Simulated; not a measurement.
# Ba3H12Ir2: which input changes reach the field gradients?

Cell: a Materials Project structure (computed, not necessarily an observed phase), taken as it stands.

Space group P-3m1 (No. 164); a = 5.5090, c = 8.9015 Å, γ = 120.00°.

```
site  Wyckoff  site symmetry       x       y       z
 Ba1       1a           -3m.  0.0000  0.0000  0.0000
 Ba2       2d            3m.  0.6667  0.3333  0.3583
  H4       6i            .m.  0.1870  0.8130  0.3470
 H10       6i            .m.  0.5275  0.0550  0.8725
  Ir       2d            3m.  0.6667  0.3333  0.7599
```

One atom of each set is listed.

Reference run. All values are calculated (DFT, PBE, plane waves and PAW, scalar-relativistic, 420 eV cutoff, Γ-centred 6×6×4 k-points, Fermi–Dirac smearing 0.05 eV), not measured.

It gives V_zz (10²¹ V/m²) Ba2 5.18 (η 0.00), H10 1.24 (η 0.01), Ir -0.72 (η 0.00), among others. Each of these runs changes the input as listed (caps on SCF iterations aside):

A. scf.occupations.width: 0.05 → not typed; scf.occupations.method: fermi_dirac → tetrahedron_uncorrected
B. scf.occupations.width: 0.05 → not typed; scf.occupations.method: fermi_dirac → tetrahedron

Problem. Which of these changes matter for the gradients?

Solution. 

```
run  Ba2 V_zz (η)  H10 V_zz (η)   Ir V_zz (η)  largest change of a gradient tensor, all atoms       note
  A   5.18 (0.00)   1.24 (0.01)  -0.72 (0.00)                                            0.00  converged
  B   5.18 (0.00)   1.24 (0.01)  -0.72 (0.00)                                            0.00  converged
```

None of them moves a gradient tensor by more than 0.01.

On the reference run: Spin–orbit coupling is left out, which by the program's warning shifts gradients at and beside heavy atoms such as Ir by some per cent, and by up to a factor of two.

Run times: 3 timed runs behind this (inputs of 17 atoms) took 13 to 15 s of wall time each, on one thread of Intel Xeon 6975P-C (Granite Rapids). Launch command: `dft run input.yaml --threads 1 --pin off --max-ram 2560MiB --backend cpu --events-out ev --progress --plain --runs-dir out`. The hosts were shared with other jobs. The program was a development build.
